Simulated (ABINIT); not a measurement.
# HfN (P1) in ABINIT: convergence with boxcutmin

Aim: find how far boxcutmin must go before the results for HfN settle, at PBEsol. This setting moves, with any that are tied to it; all else stays.

Everything below comes from runs of ABINIT 10.8.3 (patched build). Logs are shortened: lines on timing, memory, paths and dates and some standing lists are left out, and cuts for length are marked. The log counts tension as positive stress, the text compression.

### Step 1. The cell of the first run

The typed cell holds 2 atoms: a = 3.190 Å, b = 3.190 Å, c = 3.190 Å, α = 60.00°, β = 60.00°, γ = 60.00°.

The cell isn't the ideal one: atoms moved at random, drawn with an rms of 0.05 Å.

### Step 2. With boxcutmin 1.3

Contents of run.abi:

```
pp_dirpath "./"
pseudos "Hf.GGA_PBE-JTH.xml, N.GGA_PBE-JTH.xml"

acell 3.1904657967 3.1904657967 3.1904657967 Angstrom
rprim
     0.0000000000     0.7071067812     0.7071067812
     0.7071067812     0.0000000000     0.7071067812
     0.7071067812     0.7071067812     0.0000000000
ntypat 2
znucl 72 7
natom 2
typat 1 2
xred
     0.0255780000     0.0115180000    -0.0135500000
     0.4868130000     0.5028510000     0.5136500000
chkprim 0
chksymtnons 0
tolsym 1.0e-6

ecut 26.0
pawecutdg 48.0
pawxcdev 0

kptopt 1
ngkpt 8 8 8
nshiftk 1
shiftk 0.0 0.0 0.0

ixc -116133

nband 13
occopt 6
tsmear 0.1 eV

nstep 100
tolvrs 1.0e-9
boxcutmin 1.3

iomode 3
prtwf 0
prtden 0
prteig 0
prtebands 0
```

Potentials or basis: JTH PAW PBE v2.0.

Run with:

```console
$ abinit run.abi > log 2>&1
```

run.abo:

```text
.Version 10.8.3 of ABINIT
 Symmetries : space group P1 (#  1); Bravais aP (primitive triclinic)
================================================================================
 Values of the parameters that define the memory need of the present run
     intxc =       0    ionmov =       0      iscf =      17    lmnmax =      18
     lnmax =       6     mgfft =      18  mpssoang =       3    mqgrid =    3001
     natom =       2  nloc_mem =       2    nspden =       1   nspinor =       1
    nsppol =       1      nsym =       1    n1xccc =       1    ntypat =       2
    occopt =       6   xclevel =       2
       mpw =         995          nfft =        5832          nkpt =         260
 PAW method is used; the additional fine FFT grid is defined by:
   mgfftf=        27    nfftf =     19683
================================================================================
================================================================================

--------------------------------------------------------------------------------
------------- Echo of variables that govern the present computation ------------
--------------------------------------------------------------------------------
 -outvars: echo values of preprocessed input variables --------
            acell      6.0291065698E+00  6.0291065698E+00  6.0291065698E+00 Bohr
              amu      1.78490000E+02  1.40067400E+01
        boxcutmin      1.30000000E+00
        bxctmindg      1.30000000E+00
          chkprim           0
      chksymtnons           0
             ecut      2.60000000E+01 Hartree
                       outvar_i_n : Printing only first  50 k-points.
              ixc     -116133
                       outvar_i_n : Printing only first  50 k-points.
         kptrlatt        8    0    0      0    8    0      0    0    8
          kptrlen      4.82328526E+01
            natom           2
            nband          13
            ngfft          18      18      18
          ngfftdg          27      27      27
             nkpt         260
            nstep         100
             nsym           1
           ntypat           2
                       prtocc : prtvol=0, do not print more k-points.
           occopt           6
        pawecutdg      4.80000000E+01 Hartree
         pawxcdev           0
           prtden           0
        prtebands           0
           prteig           0
            prtwf           0
            rprim      0.0000000000E+00  7.0710678120E-01  7.0710678120E-01
                       7.0710678120E-01  0.0000000000E+00  7.0710678120E-01
                       7.0710678120E-01  7.0710678120E-01  0.0000000000E+00
          spgroup           1
           tolsym      1.00000000E-06
           tolvrs      1.00000000E-09
           tsmear      3.67493222E-03 Hartree
            typat      1  2
           useylm           1
                       outvars : Printing only first  50 k-points.
           xangst     -4.5841920001E-03  2.7135168000E-02  8.3688576001E-02
                       2.2932262560E+00  2.2570445280E+00  2.2326819840E+00
            xcart     -8.6628673887E-03  5.1278035901E-02  1.5814848851E-01
                       4.3335695686E+00  4.2651960120E+00  4.2191574761E+00
             xred      2.5578000000E-02  1.1518000000E-02 -1.3550000000E-02
                       4.8681300000E-01  5.0285100000E-01  5.1365000000E-01
            znucl       72.00000    7.00000

================================================================================

 chkinp: Checking input parameters for consistency.

================================================================================
== DATASET  1 ==================================================================

--- !DatasetInfo
iteration_state: {dtset: 1, }
dimensions: {natom: 2, nkpt: 260, mband: 13, nsppol: 1, nspinor: 1, nspden: 1, mpw: 995, }
cutoff_energies: {ecut:  26.0, pawecutdg:  48.0, }
electrons: {nelect:   1.70000000E+01, charge:   0.00000000E+00, occopt:   6.00000000E+00, tsmear:   3.67493222E-03, }
meta: {optdriver: 0, ionmov: 0, optcell: 0, iscf: 17, paral_kgb: 0, }
...
[... 104 lines left out ...]
pressure_GPa:  -1.1879E+00
xred      :
- [  2.5578E-02,   1.1518E-02,  -1.3550E-02, Hf]
- [  4.8681E-01,   5.0285E-01,   5.1365E-01,  N]
cartesian_forces: # hartree/bohr
- [  9.12410449E-03,  -5.20191923E-03,  -2.49344395E-02, ]
- [ -9.12410449E-03,   5.20191923E-03,   2.49344395E-02, ]
force_length_stats: {min:   2.70561549E-02, max:   2.70561549E-02, mean:   2.70561549E-02, }
...

 Integrated electronic density in atomic spheres:
 ------------------------------------------------
 Atom  Sphere_radius  Integrated_density
    1        2.41119          9.70147046
    2        1.20497          2.56247820

================================================================================

 ----iterations are completed or convergence reached----

 Mean square residual over all n,k,spin=   84.155E-08; max=  35.215E-05
 reduced coordinates (array xred) for    2 atoms
       0.025578000000      0.011518000000     -0.013550000000
       0.486813000000      0.502851000000      0.513650000000
 rms dE/dt=  8.4323E-02; max dE/dt=  1.2857E-01; dE/dt below (all hartree)
    1       0.128573213300      0.068446983323     -0.015962048949
    2      -0.128382770392     -0.066358957430      0.017480245109

 cartesian coordinates (angstrom) at end:
    1     -0.00458419200007     0.02713516800040     0.08368857600123
    2      2.29322625603378     2.25704452803325     2.23268198403289

 cartesian forces (hartree/bohr) at end:
    1      0.00912410448501    -0.00520191922711    -0.02493443952306
    2     -0.00912410448501     0.00520191922711     0.02493443952306
 frms,max,avg= 1.5620878E-02 2.4934440E-02  -2.003E-04  2.225E-05 -4.458E-05 h/b

 cartesian forces (eV/Angstrom) at end:
    1      0.46918031680744    -0.26749344168425    -1.28218043250882
    2     -0.46918031680744     0.26749344168425     1.28218043250882
 frms,max,avg= 8.0325786E-01 1.2821804E+00  -1.030E-02  1.144E-03 -2.293E-03 e/A
 length scales=  6.029106569839  6.029106569839  6.029106569839 bohr
              =  3.190465796700  3.190465796700  3.190465796700 angstroms
 Fermi (or HOMO) energy (hartree) =   0.08191   Average Vxc (hartree)=  -0.47962
 Eigenvalues (hartree) for nkpt= 260  k points:
 kpt#   1, nband= 13, wtk=  0.00195, kpt=  0.0000  0.0000  0.0000 (reduced coord)
  -2.21819   -1.05715   -1.05645   -1.05636   -0.55767   -0.03487   -0.03371   -0.03253
   0.07020    0.07765    0.08054    0.15015    0.16172
      occupation numbers for kpt#   1
   2.00000    2.00000    2.00000    2.00000    2.00000    2.00000    2.00000    2.00000
   2.00006    2.06948    1.58383    0.00000    0.00000
 prteigrs : prtvol=0 or 1, do not print more k-points.

--- !EnergyTerms
iteration_state     : {dtset: 1, }
comment             : Components of total free energy in Hartree
kinetic             :  1.13890813046625E+01
hartree             :  6.06677961391182E+00
xc                  : -1.17138754128008E+01
Ewald energy        : -5.30656600640192E+01
psp_core            :  1.05226017661616E+01
local_psp           : -4.44231411629471E+00
PAW spherical_terms : -1.89730645085608E+01
internal            : -6.02164514169395E+01
'-kT*entropy'       : -1.40535853948400E-05
total_energy        : -6.02164654705249E+01
total_energy_eV     : -1.63857350028623E+03
...

--- !EnergyTermsDC
iteration_state     : {dtset: 1, }
comment             : '"Double-counting" decomposition of free energy'
band_energy         : -1.25808560208558E+01
Ewald energy        : -5.30656600640192E+01
psp_core            :  1.05226017661616E+01
xc_dc               : -1.05404344095650E+01
PAW spherical_terms :  5.44788307904734E+00
internal            : -6.02164656492310E+01
'-kT*entropy'       : -1.40535853948400E-05
total_energy_dc     : -6.02164797028164E+01
total_energy_dc_eV  : -1.63857388756661E+03
...

--- !EnergyTermsWithPAWCore
iteration_state     : {dtset: 1, }
comment             : 'Components of total free energy, including PAW core contributions'
Total energy        : -1.51286864651852E+04
Total energy DC     : -1.51286864794175E+04
Total energy (eV)   : -4.11672530798499E+05
Total energy DC (eV): -4.11672531185780E+05
...

 Cartesian components of stress tensor (hartree/bohr^3)
  sigma(1 1)=  7.38874580E-05  sigma(3 2)=  4.16650279E-06
  sigma(2 2)=  9.09518088E-05  sigma(3 1)= -7.27431546E-06
  sigma(3 3)= -4.37139775E-05  sigma(2 1)= -4.52076001E-06

-Cartesian components of stress tensor (GPa)         [Pressure= -1.1879E+00 GPa]
- sigma(1 1)=  2.17384406E+00  sigma(3 2)=  1.22582744E-01
- sigma(2 2)=  2.67589460E+00  sigma(3 1)= -2.14017750E-01
- sigma(3 3)= -1.28610962E+00  sigma(2 1)= -1.33005351E-01

== END DATASET(S) ==============================================================
================================================================================

 -outvars: echo values of variables after computation  --------
            acell      6.0291065698E+00  6.0291065698E+00  6.0291065698E+00 Bohr
           etotal     -6.0216479703E+01
            fcart      9.1241044850E-03 -5.2019192271E-03 -2.4934439523E-02
                      -9.1241044850E-03  5.2019192271E-03  2.4934439523E-02
            rprim      0.0000000000E+00  7.0710678120E-01  7.0710678120E-01
                       7.0710678120E-01  0.0000000000E+00  7.0710678120E-01
                       7.0710678120E-01  7.0710678120E-01  0.0000000000E+00
           strten      7.3887457959E-05  9.0951808821E-05 -4.3713977514E-05
                       4.1665027856E-06 -7.2743154622E-06 -4.5207600100E-06
           xangst     -4.5841920001E-03  2.7135168000E-02  8.3688576001E-02
                       2.2932262560E+00  2.2570445280E+00  2.2326819840E+00
             xred      2.5578000000E-02  1.1518000000E-02 -1.3550000000E-02
                       4.8681300000E-01  5.0285100000E-01  5.1365000000E-01
 Calculation completed.
```

Wall time 77 s (1 thread of Arm Neoverse V1, shared host); peak memory 0.2 GiB.

Results:

| Item | Value |
| --- | --- |
| Free energy | -1638.5739 eV |
| Pressure | -1.2 GPa |
| Largest force | 1.391 eV/Å |
| Band gap on the k mesh | none (metal or under the smearing width) |
| Valence electrons inside the program's atomic spheres | Hf 9.70; N 2.56 |

### Step 3. With boxcutmin 1.5

Changes to run.abi since step 2:

```diff
@@ -36,3 +36,3 @@
 tolvrs 1.0e-9
-boxcutmin 1.3
+boxcutmin 1.5
```

Potentials or basis: JTH PAW PBE v2.0.

Run with:

```console
$ abinit run.abi > log 2>&1
```

Run time: 1.7 min. Hardware: 1 thread of Arm Neoverse V1, shared host; peak memory 0.21 GiB.

It converged, with:

| Property | Result |
| --- | --- |
| Free energy | -1638.5718 eV |
| Pressure | -1.2 GPa |
| Largest force | 1.392 eV/Å |
| Band gap on the k mesh | none (metal or under the smearing width) |
| Valence electrons inside the program's atomic spheres | Hf 9.70; N 2.56 |

### Step 4. With boxcutmin 1.7

Changes to run.abi since step 3:

```diff
@@ -36,3 +36,3 @@
 tolvrs 1.0e-9
-boxcutmin 1.5
+boxcutmin 1.7
```

Run with:

```console
$ abinit run.abi > log 2>&1
```

It took 1.8 min on 1 thread of Arm Neoverse V1, shared host; peak memory 0.21 GiB.

It converged, with:

```
Free energy                                           : -1638.5729 eV
Pressure                                              : -1.2 GPa
Largest force                                         : 1.383 eV/Å
Band gap on the k mesh                                : none (metal or under the smearing width)
Valence electrons inside the program's atomic spheres : Hf 9.70; N 2.56
```

### Step 5. With boxcutmin 1.85

Changes to run.abi since step 4:

```diff
@@ -36,3 +36,3 @@
 tolvrs 1.0e-9
-boxcutmin 1.7
+boxcutmin 1.85
```

Run with:

```console
$ abinit run.abi > log 2>&1
```

Run time: 2.2 min. Hardware: 1 thread of Arm Neoverse V1, shared host; peak memory 0.22 GiB.

Results (log left out):

```yaml
Free_energy: -1638.5734 eV
Pressure: -1.2 GPa
Largest_force: 1.386 eV/Å
Band_gap_on_the_k_mesh: none (metal or under the smearing width)
Valence_electrons_inside_the_program's_atomic_spheres: Hf 9.70; N 2.55
```

### Step 6. With boxcutmin 2

Changes to run.abi since step 5:

```diff
@@ -36,3 +36,3 @@
 tolvrs 1.0e-9
-boxcutmin 1.85
+boxcutmin 2.0
```

Potentials or basis: JTH PAW PBE v2.0.

Run with:

```console
$ abinit run.abi > log 2>&1
```

It took 2.6 min on 1 thread of Arm Neoverse V1, shared host; peak memory 0.23 GiB.

Results (log left out):

```
Free energy                                           : -1638.5735 eV
Pressure                                              : -1.2 GPa
Largest force                                         : 1.385 eV/Å
Band gap on the k mesh                                : none (metal or under the smearing width)
Valence electrons inside the program's atomic spheres : Hf 9.70; N 2.55
```

### Step 7. With boxcutmin 2.3

Changes to run.abi since step 6:

```diff
@@ -36,3 +36,3 @@
 tolvrs 1.0e-9
-boxcutmin 2.0
+boxcutmin 2.3
```

Run with:

```console
$ abinit run.abi > log 2>&1
```

It took 2.7 min on 1 thread of Arm Neoverse V1, shared host; peak memory 0.24 GiB.

Results (log left out):

| Item | Value |
| --- | --- |
| Free energy | -1638.5735 eV |
| Pressure | -1.2 GPa |
| Largest force | 1.389 eV/Å |
| Band gap on the k mesh | none (metal or under the smearing width) |
| Valence electrons inside the program's atomic spheres | Hf 9.70; N 2.56 |

### Step 8. With boxcutmin 2.7

Changes to run.abi since step 7:

```diff
@@ -36,3 +36,3 @@
 tolvrs 1.0e-9
-boxcutmin 2.3
+boxcutmin 2.7
```

Run with:

```console
$ abinit run.abi > log 2>&1
```

Run time: 4.4 min. Hardware: 1 thread of Arm Neoverse V1, shared host; peak memory 0.28 GiB.

The run converged. Its results:

```yaml
Free_energy: -1638.5735 eV
Pressure: -1.2 GPa
Largest_force: 1.385 eV/Å
Band_gap_on_the_k_mesh: none (metal or under the smearing width)
Valence_electrons_inside_the_program's_atomic_spheres: Hf 9.70; N 2.55
```

### Step 9. Summary

```tsv
boxcutmin	energy less the tightest run (meV/atom)	pressure (GPa)	largest force (eV/Å)	SCF cycles	CPU time (s)	peak memory (GiB)
1.3	-0.19	-1.19	1.391	15	77	0.2
1.5	0.88	-1.18	1.392	15	100	0.21
1.7	0.31	-1.23	1.383	16	110	0.21
1.85	0.08	-1.21	1.386	16	130	0.22
2	0.00	-1.19	1.385	16	150	0.23
2.3	0.00	-1.19	1.389	16	160	0.24
2.7	0.00	-1.19	1.385	16	260	0.28
```

Against the tightest run, the energy stays within 1 meV/atom from 1.3 on; the pressure stays within 0.1 GPa from 1.3 on; the largest force stays within 0.005 eV/Å from 1.7 on. The tightest run that finished is the yardstick and may itself not be fully converged.

Caveats: the PAW data sets were made with another functional, which shifts forces and pressure a little.
